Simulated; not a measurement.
# Ge2Pt: ideal fracture toughness from elastic constants and surface energies

Plane-wave DFT with scalar-relativistic PAW potentials. The crystal relaxes under PBE to Pnnm with a = 5.825 Å, b = 6.273 Å, c = 2.998 Å, 18.26 Å³/atom. No spin polarisation.

Elastic constants with relaxed ions (PBE, cell Pnnm with a = 5.801 Å, b = 6.280 Å, c = 3.016 Å, 420 eV, 6×6×12 k points) give Hill averages B = 104 GPa, G = 45 GPa, E = 117 GPa and ν = 0.312. Slabs with like faces (PBE) give, in J/m²:
| face, outer plane | planes | as cut | relaxed |
| --- | --- | --- | --- |
| (010) Ge | 12 | 1.06 | 1.02 |
| (001) Ge2Pt | 9 | 1.04 | 0.96 |

Question: Estimate the Griffith toughness for cleavage on the cheapest of these faces, and the stress that breaks a crystal with an inner crack of half-length 1 μm.

Answer: The cheapest face computed is (001) Ge2Pt, γ = 0.96 J/m². A crack makes two faces, so G_c = 2γ = 1.91 J/m². In plane strain K_Ic = √(2γE/(1 − ν²)) = 0.50 MPa √m (0.52 with the unrelaxed γ). With σ_f = K_Ic/√(πa) and a = 1 μm the crystal breaks at 281 MPa. The estimate takes isotropic averages for a single crystal and only the faces computed, and it counts no plastic work. Pugh's ratio G/B = 0.43 is under 0.5, on the ductile side, where dislocations are likely to blunt the crack and real toughness is far higher.

Spin–orbit coupling is left out, which can shift energies with elements as heavy as these.

Timing: 8 of the runs behind this (inputs of 6 to 27 atoms) took 7.9 s to 43 min of wall time each (median 3.2 min), on 1 to 4 threads of various AMD EPYC, Arm Neoverse and Intel Xeon processors. Among them: PBE cell relaxation, 78 s on one thread; PBE elastic-constant run, 43 min on 2 threads. Each time covers all that its run computed. The hosts were shared, and the program was a development build.
